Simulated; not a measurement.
**Relaxing HfZrCN**

All numbers below come from DFT r2SCAN, scalar-relativistic, plane waves, PAW.

The start is a database structure of HfZrCN, space group R3m (No. 160).

Input of the last, converged step (default PAW datasets):

```yaml
crystal:
  lattice:
    - [1.6376071622, 0.9454729359, 5.3616252415]
    - [-1.6376071622, 0.9454729359, 5.3616252415]
    - [0.0, -1.8909458719, 5.3616252415]
  atoms:
    - { symbol: Zr, position: [0.501299, 0.501299, 0.501299] }
    - { symbol: Hf, position: [0.999043, 0.999043, 0.999043] }
    - { symbol: C, position: [0.252059, 0.252059, 0.252059] }
    - { symbol: "N", position: [0.7476, 0.7476, 0.7476] }
basis:
  ecutwfc: 500
kpoints:
  mp_grid: { grid: [18, 18, 18] }
hamiltonian:
  xc: r2scan
scf:
  occupations: { method: gaussian, width: 0.1 }
output:
  forces: true
  stress: true
  eigenvalues: true
relax:
  adjacent_minimum: "off"
  f_tol: 0.01
  max_steps: 80
  cell: { stress_tol: 0.05 }
```

Launched as:

```bash
dft run input.yaml --threads 1 --pin off --max-ram 2560MiB --backend cpu --events-out ev --progress --plain --runs-dir out
```

It took 29 min on 1 thread of Arm Neoverse V1, on a shared host, peak memory 1.2 GiB.

End of the output:

```
SCF converged after 6 iterations
Free energy (F): -20570.753160 eV
Harris-Foulkes:  -20570.753160 eV  (|F-HF|=1.09e-11)
Internal energy: -20570.748746 eV  (E = F + TS)
E sigma→0 (E₀):  -20570.750953 eV
Entropy (-TS):   -0.004414 eV (-1.104 meV/atom)
Fermi energy:    19.297273 eV
--- Per-component energies (eV) ---
  E_band       = 32.115479
  E_kinetic    = 979.744526
  E_local      = -6384.885073  (includes V_loc(G=0)·N_el)
  E_nonlocal   = -1099.694409
  E_hartree    = 2922.483502
  E_xc         = -549.839814
  E_vxc        = -658.773544  (∫ρ·V_xc dr)
  E_paw        = -10151.523246  (= ΣΔE_a)
  E_vpaw       = 1315.928503  (= ΣTr[D̂ρ^β])
  E_aug_tail   = 0.000030  (compensation charges beyond the density's cutoff)
  E_vtau       = 34.828652  (kinetic-family band-sum trace: ∫τ·v_τ [+ j·A + Jᵃ·Aᵃ] dr)
  E_ewald      = -6287.136705
  E_core_change = 0.102442  (= ΣΔE_core)
  E_smearing   = -0.004414  (= −TS)
  E_closure    =  0.000000  (closes the sum)
  Σ components = -20570.753160   (vs F -20570.753160, Δ=0.00e0)
--- Forces (eV/Å), atoms counted from 1 ---
  atom   1  Zr     0.00000000     0.00000000     0.00892870
  atom   2  Hf     0.00000000     0.00000000    -0.00792680
  atom   3  C      0.00000000     0.00000000    -0.00273587
  atom   4  N      0.00000000     0.00000000     0.00173465
  max |Σ_I F_I| component: 6.74e-7 eV/Å
--- Stress (GPa, compression-positive) ---
        0.013039       0.000000       0.000000
        0.000000       0.013039       0.000000
        0.000000       0.000000       0.032359
  P = ⅓ Tr σ = 0.0195 GPa (0.195 kbar)
--- Relaxed structure (6 steps of the walk, 5 accepted, 1 SCFs on fresh bases) ---
  F+E_penalty+E_count = -20570.75316029 eV   max|allowed force component| = 8.929e-3 eV/Å   (the final SCF, on the basis selected at the relaxed cell)
  cell:  # Å, volume = 49.2623 Å³
    - [1.632039, 0.942258, 5.339046]
    - [-1.632039, 0.942258, 5.339046]
    - [0.000000, -1.884516, 5.339046]
  atoms:
    - { symbol: Zr, position: [0.501206, 0.501206, 0.501206] }
    - { symbol: Hf, position: [0.998892, 0.998892, 0.998892] }
    - { symbol: C, position: [0.251647, 0.251647, 0.251647] }
    - { symbol: N, position: [0.748255, 0.748255, 0.748255] }
```

Total energies depend on the potentials used, so only differences within one code and one set of settings carry meaning.

The result has space group R3m (No. 160). Around Zr lie 3 C at 2.31 Å and 3 N at 2.34 Å; Hf has 3 C at 2.28 Å and 3 N at 2.30 Å; C has 3 Hf at 2.28 Å and 3 Zr at 2.31 Å; around N lie 3 Hf at 2.30 Å and 3 Zr at 2.34 Å.

Against the elements it lies at -1.55 eV/atom. Energies over the elements count from the elements' standard structures at the same level (N₂ as a molecule), with no empirical corrections.

The k mesh leaves about 4 meV/atom of noise in metals. Spin–orbit coupling is left out.

Symmetry constrained the relaxation, so the result can be a saddle point.